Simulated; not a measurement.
## PbF2 with Ag replacing Pb — gradients around a point defect

Defect: Ag replacing Pb, cell charge -1, 24 atoms; a supercell of PbF2 (fluorite type, Fm-3m) built from a computed structure from the Materials Project (it need not be an observed phase), with all atoms left at the host's positions.

Space group Fm-3m (No. 225); a = 11.8318 Å.

| site | Wyckoff | site symmetry | x | y | z |
| --- | --- | --- | --- | --- | --- |
| Ag | 4a | m-3m | 0.0000 | 0.0000 | 0.0000 |
| Pb2 | 24d | m.mm | 0.2500 | 0.2500 | 0.0000 |
| Pb8 | 4b | m-3m | 0.5000 | 0.5000 | 0.5000 |
| F9 | 32f | .3m | 0.3750 | 0.3750 | 0.3750 |
| F12 | 32f | .3m | 0.8750 | 0.6250 | 0.6250 |

One atom of each set is listed; the run and its k-mesh use a cell of 24 atoms with edges of 8.37, 8.37, 8.37 Å.

All values are calculated (DFT, PBE, plane waves and PAW, scalar-relativistic, 420 eV cutoff, Γ-centred 3×3×3 k-points, Fermi–Dirac smearing 0.01 eV, cell charge -1), not measured.

V_zz is the principal component of the electric field gradient with the largest magnitude, and η = (V_xx − V_yy)/V_zz.

Problem. List the sites by distance from the defect with their parameters.

Solution. The run is not spin-polarised.

```tsv
site	atoms alike	distance (Å)	V_zz (10²¹ V/m²)	η
Ag	1	0.00	0.00	–
F12	8	2.56	-0.49	0.00
Pb2	6	4.18	5.10	0.34
F9	8	4.91	0.22	0.00
Pb8	1	5.92	0.00	–
```

In the pure host every site is cubic and has no gradient, so all of these come from the defect and its images.

The impurity has 8 F at 2.56 Å.

The defect repeats with the cell of 24 atoms, so it feels its images. Pb2, F9 and Pb8 lie about as near to a second image as to the first, so V_zz and η there (zeros too) aren't those beside a lone defect. A uniform background compensates the cell's charge. Spin–orbit coupling is left out, which by the program's warning shifts gradients at and beside heavy atoms such as Pb by some per cent, and by up to a factor of two. The neighbours have not yet relaxed around the defect (largest force 0.33 eV/Å), and relaxing can change the values around it severalfold.

The run behind this (24 atoms in its input) took 29 s (wall time) on one thread of Arm Neoverse V1. Launch command: `dft run input.yaml --threads 1 --pin off --max-ram 3072MiB --backend cpu --events-out ev --progress --plain --runs-dir out`. The machine was shared with other jobs. The program was a development build.
